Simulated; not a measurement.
# One structure, 3 elements: VRu, NbRu, TaRu

Plane-wave DFT with scalar-relativistic PAW potentials, cutoff 420 eV, Γ-centred meshes chosen by cell and gap, Gaussian smearing with energies taken to zero width. Every cell was relaxed (cell and atoms) in a run of its own, within the symmetry of its start. Functional: PBE.

All members share space group Pm-3m and the same sites; only the element on one set of sites changes (V, Nb, Ta). Members needn't be the stable form of their composition. Energies over the elements, where given, are against the elements' standard states in the same functional (H₂, N₂, O₂ and halogens uncorrected, Hg as a solid). The first member:

Space group Pm-3m (No. 221). a = 3.008 Å, b = 3.008 Å, c = 3.008 Å, α = 90.00°, β = 90.00°, γ = 90.00°
| atom | site | symmetry | x | y | z |
| --- | --- | --- | --- | --- | --- |
| V | 1b | m-3m | 0.5000 | 0.5000 | 0.5000 |
| Ru | 1a | m-3m | 0.0000 | 0.0000 | 0.0000 |

| compound | V (Å³/atom) | a (Å) | energy over elements (eV/atom) | largest moment (μB) |
| --- | --- | --- | --- | --- |
| VRu | 13.61 | 3.008 | -0.226 | 0.58 |
| TaRu | 15.98 | 3.173 | -0.272 | no spin |

Question: Predict the member with Nb.

Answer: V (Å³/atom) 15.97, a (Å) 3.173, energy over elements (eV/atom) -0.164, largest moment (μB) no spin. Interpolating linearly in period between V and Ta would give 14.79 Å³/atom (7.4 % too small), with -0.249 eV/atom over the elements. Over the whole series the volume grows at each step down the group; all are metallic on the mesh; binding against the elements is strongest for Ta. Ta is hardly larger than Nb here (15.98 against 15.97 Å³/atom), as one expects from the lanthanide contraction and relativistic shrinking of 6s.

Spin-orbit coupling is left out, which matters for the bands of heavy elements. Magnetic cells started from one order each; another order can shift an energy by tens of meV per atom.

Run times: 7 timed runs behind this took 4.7 to 80 s of wall time each (median 5.4 s), on 1 to 4 threads of various Arm Neoverse and Intel Xeon processors (where recorded). Launch command of the longest: `dft run input.yaml --threads 1 --pin off --max-ram 2560MiB --backend cpu --events-out ev --progress --plain --runs-dir out`. Some hosts were shared, so the times are rough. The program was a development build.
